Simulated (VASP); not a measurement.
Runs of VASP 6.6.1 on Al2O3. It takes space group R-3 (No. 148, trigonal). Conventional cell: a = 4.798 Å, b = 4.798 Å, c = 13.388 Å, α = 90.00°, β = 90.00°, γ = 120.00°. Al (site symmetry 3) is surrounded by 6 O at 1.83 to 2.00 Å. Al (site symmetry -3) is surrounded by 6 O at 1.92 Å. Al (site symmetry -3) is surrounded by 6 O at 1.91 Å. Around O (site symmetry 1) lie 4 Al at 1.83 to 2.00 Å. Measurements of this composition are mostly on another form, of space group No. 167.

```tsv
level	gap on the mesh (eV)	pressure (GPa)	relaxed volume (Å³/atom)	largest force (eV/Å)
revPBE+dDsC	6.14	0.0	8.91	-
revPBE+D3	5.96	0.0	(b)	0.01
revPBE	5.60	0.0	(a)	-
revPBE+D3(BJ)	6.04	0.1	8.95	0.01
revPBE+D2	(c)	0.1	9.01	0.01
```

Alike in all rows: task relaxation of cell and atoms; potentials or basis VASP PAW PBE potentials, release 64 (Al, O); no spin polarisation; cell relaxed; k mesh 5 × 5 × 5; cutoff (eV) 600; smearing fermi-dirac 0.05 eV.

Problem. Fill in the values left out.

Solution. (a) 9.35; (b) 9.03; (c) 5.86.

Caveats: the PAW data sets were made with another functional, which shifts forces and pressure a little; an odd mesh through Γ misses points on the zone boundary, where band edges often lie (some runs).

Timing: 5 timed runs behind this (inputs of 10 atoms) needed 4.1 to 6.1 min of wall time each (median 4.8 min), on one MPI rank of AMD EPYC 9R45 (Zen 5). For example: revPBE+D3 cell relaxation, 4.1 min; revPBE+D2 cell relaxation, 4.6 min; revPBE+D3(BJ) cell relaxation, 4.9 min; revPBE cell relaxation, 6.1 min. This isn't a like-for-like benchmark. The hosts were shared with other jobs.
